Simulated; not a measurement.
# BaGaSnH: one candidate structure

Aim: relax BaGaSnH from this start, structure reported for this formula (P3m1, No. 156), and see where it ends.

Program: an electronic-structure code. Level of theory: DFT PBE, scalar-relativistic, plane waves, PAW. These are calculated values, not measurements.

**1. The starting structure**

It takes space group P3m1 (No. 156, trigonal). The conventional cell has a = 4.591 Å, b = 4.591 Å, c = 5.426 Å, α = 90.00°, β = 90.00°, γ = 120.00°. Ba (site symmetry 3m) has 3 H at 2.70 Å in its first shell of neighbours. Ga (site symmetry 3m) is surrounded by 1 H at 1.74 Å. Sn (site symmetry 3m) is surrounded by 3 Ga at 2.74 Å. Around H (site symmetry 3m) lie 1 Ga at 1.74 Å.

Coordinates:

```cif
data_structure
_symmetry_space_group_name_H-M 'P3m1'
_symmetry_Int_Tables_number 156
_cell_length_a 4.5914
_cell_length_b 4.5914
_cell_length_c 5.4257
_cell_angle_alpha 90.000
_cell_angle_beta 90.000
_cell_angle_gamma 120.000
_cell_volume 99.06
loop_
_atom_site_label
_atom_site_type_symbol
_atom_site_symmetry_multiplicity
_atom_site_Wyckoff_symbol
_atom_site_fract_x
_atom_site_fract_y
_atom_site_fract_z
_atom_site_occupancy
Ba1 Ba 1 b 0.33333 0.66667 0.00000 1
Ga1 Ga 1 a 0.00000 0.00000 0.58770 1
Sn1 Sn 1 c 0.66667 0.33333 0.45940 1
H1 H 1 a 0.00000 0.00000 0.90920 1
```

**2. A first look at the start**

The input, input.yaml:

```yaml
crystal:
  lattice:
    - [4.5914004162, 0.0, 0.0]
    - [-2.2957002081, 3.9762693993, 0.0]
    - [0.0, 0.0, 5.4257]
  atoms:
    - { symbol: Ba, position: [0.3333333333, 0.6666666667, 0.0] }
    - { symbol: Ga, position: [0.0, 0.0, 0.5877] }
    - { symbol: Sn, position: [0.6666666667, 0.3333333333, 0.4594] }
    - { symbol: H, position: [0.0, 0.0, 0.9092] }
basis:
  ecutwfc: 420
kpoints:
  mp_grid: { grid: [6, 6, 4] }
hamiltonian:
  xc: pbe
scf:
  occupations: { method: gaussian, width: 0.1 }
  lower_state_search: "off"
output:
  forces: true
  stress: true
  eigenvalues: true
```

Launch:

```bash
$ dft run input.yaml --threads 1 --pin off --max-ram 2560MiB --backend cpu --events-out ev --progress --plain --runs-dir out
```

Log, shortened:

```text
Warning: RAYON_NUM_THREADS=1 ignored (pool sized by the plan → 1); use --threads N
[...]
Pseudopotentials: kind: paw
Pseudopotential: Ba, paw, valence charge 10, recommended cutoff 420 eV (normal), Ba.paw
Pseudopotential: Ga, paw, valence charge 13, recommended cutoff 420 eV (normal), Ga.paw
Pseudopotential: Sn, paw, valence charge 14, recommended cutoff 420 eV (normal), Sn.paw
Pseudopotential: H, paw, valence charge 1, recommended cutoff 420 eV (normal), H.paw
Functional definition: PBE
[...]
Crystal: 4 atoms, lattice volume = 99.055 Å³
Basis set: ecut = 420 eV, 1921 PW (Γ), exchange–correlation on 64×64×80 points (8 copies of the dense FFT grid, shifted against one another)
Bands: 23, of which v1, the nominal top of the filled ones, is band 19 counted from 1 (18 counted from 0)
Symmetry: 6 space group operations
Space group: P3m1 (ITA 156), of the structure as read, at distance tolerance 4.6e-5 Å
k-points: 24 of 144 (time reversal used)
[...]
SCF iter   1: F=—  HF=-15774.697502 eV  |F-HF|=—  |Δ(HF+E_count)|=         —  Δρ=1.57e-3  dr2=3.70e-3  ethr=1.77e-3  ⟨swp⟩=7.5  Hψ=2881  notcnv=0
[...]
SCF iter   7: F=-15774.696189 eV  HF=-15774.696189 eV  |F-HF|=1.46e-8  |Δ(HF+E_count)|=   3.10e-7  Δρ=3.75e-6  dr2=1.44e-8  ethr=2.63e-10  ⟨swp⟩=7.0  Hψ=2894  notcnv=0
[...]
SCF converged after 7 iterations
Free energy (F): -15774.696189 eV
[...]
E sigma→0 (E₀):  -15774.695787 eV
Entropy (-TS):   -0.000803 eV (-0.201 meV/atom)
Fermi energy:    8.392299 eV
[...]
--- Forces (eV/Å), atoms counted from 1 ---
  atom   1  Ba     0.00000000     0.00000000    -0.00086660
  atom   2  Ga     0.00000000     0.00000000    -0.00484088
  atom   3  Sn     0.00000000    -0.00000000    -0.02365206
  atom   4  H      0.00000000    -0.00000000     0.02935921
[...]
--- Stress (GPa, compression-positive) ---
        0.086342       0.000000      -0.000000
        0.000000       0.086342       0.000000
       -0.000000       0.000000      -0.305899
  P = ⅓ Tr σ = -0.0444 GPa (-0.444 kbar)
--- Band table (eV; the first three rows and the last of 24) ---
  k-point 0: bands = ["-19.6243", "-12.5039", "-12.5039", "-12.4291", "-12.4291", "-12.4145", "-6.5100", "-6.4589", "-6.4589", "-6.4269", "-6.4269", "-4.9629", "-4.6993", "-4.6993", "-0.8875", "3.6804", "6.9608", "7.8166", "7.8166", "8.8549", "11.3293", "11.3293", "11.6005"]
[...]
```

Run time: 6.1 s. Hardware: 1 thread of Arm Neoverse V1, shared host; peak memory 0.35 GiB.

From the probe: pressure 0.0 GPa, largest force 0.03 eV/Å, gap on this mesh 0.11 eV. By this gap the next run takes a mesh of 12×12×8 and a smearing of 0.01 eV.

[end of part 1 of 2]
